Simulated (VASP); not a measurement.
TiTe: equation of state with PBE

TiTe:

```
CELL_PARAMETERS angstrom
3.84200 0.00000 0.00000
-1.92100 3.32727 0.00000
0.00000 0.00000 6.40300
ATOMIC_POSITIONS crystal
Te 0.66667 0.33333 0.75000
Te 0.33333 0.66667 0.25000
Ti 0.00000 0.00000 0.50000
Ti 0.00000 0.00000 0.00000
```

* Program: VASP 6.6.1
* Task: equation of state
* Functional: PBE
* Potentials or basis: VASP PAW PBE potentials, release 64 (Te, Ti_sv)
* Cutoff: 520 eV
* k mesh: 8 × 8 × 4
* Occupations: fermi-dirac, width 0.05 eV
* Spin: no spin polarisation

```json
{
 "Equilibrium volume": "22.14 Å³/atom (rough: see the caveat)",
 "Bulk modulus at fixed shape and positions": "85 GPa (rough)"
}
```

Energy against volume, from the lowest point:
```tsv
volume (Å³/atom)	energy (meV/atom)
19.235	127.01
19.644	89.54
20.054	59.49
20.463	36.12
20.872	18.80
21.281	6.93
21.691	0.00
```

All runs of the series together: 7 min on 1 thread of Intel(R) Xeon(R) Platinum 8559C (Emerald Rapids) (shared host).

Caveat: the minimum lies near or beyond the end of the volumes run; the cell was scaled at fixed shape and fractional positions, which overstates the stiffness of a crystal with free parameters, most of all of layers and chains. Spin-orbit coupling is left out, which matters for the levels of Te.
